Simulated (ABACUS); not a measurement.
Sn2Pt under changes of volume

One of the cells (22.102 Å³/atom); the others are scaled copies at fixed shape and fractional positions:

```
Pt Sn
1.0
     0.00000    3.21250    3.21250
     3.21250    0.00000    3.21250
     3.21250    3.21250    0.00000
Pt Sn
1 2
Direct
  0.00000 0.00000 0.00000
  0.75000 0.75000 0.75000
  0.25000 0.25000 0.25000
```

| Quantity | Value |
| --- | --- |
| Program | ABACUS 3.10.1 |
| Functional | PBE |
| Potentials or basis | PseudoDojo NC SR 0.4.1 PBE standard |
| Cutoff | 1143 eV |
| Density cutoff | 4572 eV |
| Basis | plane waves |
| k mesh | 7 × 7 × 7 |
| Occupations | fermi-dirac, width 0.05 eV |
| Spin | no spin polarisation |

```csv
volume (Å³/atom),energy over the lowest point (meV/atom),pressure (GPa)
20.776,?,?
21.218,79.67,12.5
21.660,49.26,9.5
22.102,26.91,6.8
22.544,11.76,4.3
22.986,3.03,2.1
23.428,0.00,0.2
```

Q: What does the run at 20.776 Å³/atom give?

A: Energy over the lowest point 119.04 meV/atom; pressure 15.9 GPa.

Worked out: A Birch-Murnaghan fit of order 3 (a polynomial in V^(-2/3)) to the other rows has its minimum at 23.46 Å³/atom, just outside them, with B0 = V·E''(V) = 97 GPa and B' = 5.1. It gives 119.15 meV/atom at 20.776 Å³/atom, against the run's 119.04, and -dE/dV = 16.1 GPa, against 15.9.

Energies are extrapolated to zero smearing.

Time and hardware: 7 timed runs behind this (PBE equation of state; inputs of 3 atoms) needed 17 to 26 s of wall time each (median 25 s), on 4 MPI ranks of Intel Xeon Platinum 8259CL (Skylake/Cascade Lake). Launch command: `OMP_NUM_THREADS=1 mpirun -np 4 abacus > log`. The hosts were shared with other jobs.
